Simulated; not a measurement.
The system is MoN2.

```xyz
6
Lattice="5.3647 -1.8690 0.0000 5.3647 1.8690 0.0000 -1.5858 0.0000 3.8732" Properties=species:S:1:pos:R:3 pbc="T T T"
Mo    6.1302    0.0000    1.1923
Mo    3.0134    0.0000    2.6809
N     4.9368    0.0000    3.2725
N     4.2068    0.0000    0.6007
N     8.0594    0.0000    2.1556
N     1.0842    0.0000    1.7177
```

The cell comes from a database or a generator and needn't be the stable form of this composition.

Base run:

- Program: an electronic-structure code
- Functional: PBEsol
- Potentials or basis: built-in PAW
- Cutoff: 420 eV
- Density cutoff: 1680 eV
- k mesh: 8 × 8 × 7
- Occupations: fermi-dirac, width 0.05 eV
- Spin: no spin polarisation
- Hubbard terms: Mo d U = 6 eV

Its results: band gap on the k mesh none (metal or under the smearing width); pressure -8.6 GPa; largest force 0.613 eV/Å.

Question: After a change of settings the same cell gave: band gap on the k mesh none (metal or under the smearing width); pressure -9.4 GPa; largest force 0.571 eV/Å. Which change was it?
A. functional from PBEsol to PBE; hubbard terms from Mo d U = 6 eV to none; hubbard projectors from ortho-atomic (the default) to none
B. hubbard terms from Mo d U = 6 eV to Mo d U = 8 eV
C. hubbard terms from Mo d U = 6 eV to Mo d U = 2 eV
D. functional from PBEsol to r2SCAN; cutoff from 420 eV to 500 eV; density cutoff from 1680 eV to 2000 eV; hubbard terms from Mo d U = 6 eV to none; hubbard projectors from ortho-atomic (the default) to none

Answer: C.

Caveats: U without spin polarisation on a metal has little footing; the PAW data sets come from PBE, with cores solved anew for the run's functional, which leaves a small shift of forces and pressure.

Not every run made on this cell is shown here.

Run times: 11 timed runs behind this (inputs of 6 atoms) took 16 to 46 s of wall time each (median 44 s), on 2 threads of Arm Neoverse V1 or Intel Xeon Platinum 8375C (Ice Lake). For example: PBE band structure, 16 s; r2SCAN band structure, 31 s. Launch command: `dft run input.yaml --threads 2 --pin off --max-ram 5632MiB --backend cpu --events-out ev --progress --plain --runs-dir out`. This isn't a like-for-like benchmark. The hosts were shared with other jobs. The program was a development build.
